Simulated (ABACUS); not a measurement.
InP under changes of volume

One of the cells (25.728 Å³/atom); the others are scaled copies at fixed shape and fractional positions:

```
CELL_PARAMETERS angstrom
4.16811 0.00000 0.00000
-2.08406 3.60969 0.00000
0.00000 0.00000 6.83999
ATOMIC_POSITIONS crystal
In 0.33333 0.66667 0.00020
In 0.66667 0.33333 0.50020
P 0.33333 0.66667 0.37480
P 0.66667 0.33333 0.87480
```

Measurements of this composition are mostly on another form, of space group No. 216.

* Program: ABACUS 3.10.1
* Functional: PBE
* Potentials or basis: PseudoDojo NC FR 0.4 PBE stringent
* Cutoff: 1361 eV
* Density cutoff: 5442 eV
* Basis: DZP LCAO (the cutoffs set its grid)
* k mesh: 4 × 4 × 3
* Occupations: fermi-dirac, width 0.05 eV
* Spin: spin-orbit coupling, no magnetisation

```csv
volume (Å³/atom),energy over the lowest point (meV/atom),pressure (GPa),gap on the mesh (eV),largest force (eV/Å)
24.184,53.18,7.4,1.06,0.051
24.699,32.51,5.5,0.94,0.044
25.213,17.41,3.9,0.82,0.037
25.728,?,?,?,?
26.242,1.68,1.1,0.58,0.025
26.757,0.00,-0.1,0.47,0.019
27.272,1.95,-1.1,0.36,0.013
```

Problem. What does the run at 25.728 Å³/atom give?

Solution. Energy over the lowest point 7.30 meV/atom; pressure 2.4 GPa; gap on the mesh 0.70 eV; largest force 0.031 eV/Å.

Worked out: A Birch-Murnaghan fit of order 3 (a polynomial in V^(-2/3)) to the other rows has its minimum at 26.73 Å³/atom with B0 = V·E''(V) = 58 GPa and B' = 4.7 at fixed shape and positions, which overstates the stiffness. It gives 7.31 meV/atom at 25.728 Å³/atom, against the run's 7.30, and -dE/dV = 2.4 GPa, against 2.4. A straight line through the other rows of the gap, of slope -5.85 eV per unit of ln V (its deformation potential), gives 0.70 eV, against the run's 0.70.

Energies are extrapolated to zero smearing.

Caveats: all runs use coarse meshes; the atomic orbitals were generated for these runs and aren't a published set; the basis of atomic orbitals isn't converged, which shifts pressures, moduli and gaps.

Cost: 7 timed runs behind this (PBE equation of state with spin-orbit coupling; inputs of 4 atoms) took 23 to 31 s of wall time each (median 27 s), on 4 MPI ranks of Intel Xeon Platinum 8488C (Sapphire Rapids). Launch command: `OMP_NUM_THREADS=1 mpirun -np 4 abacus > log`. The hosts were shared with other jobs, which can slow a run.
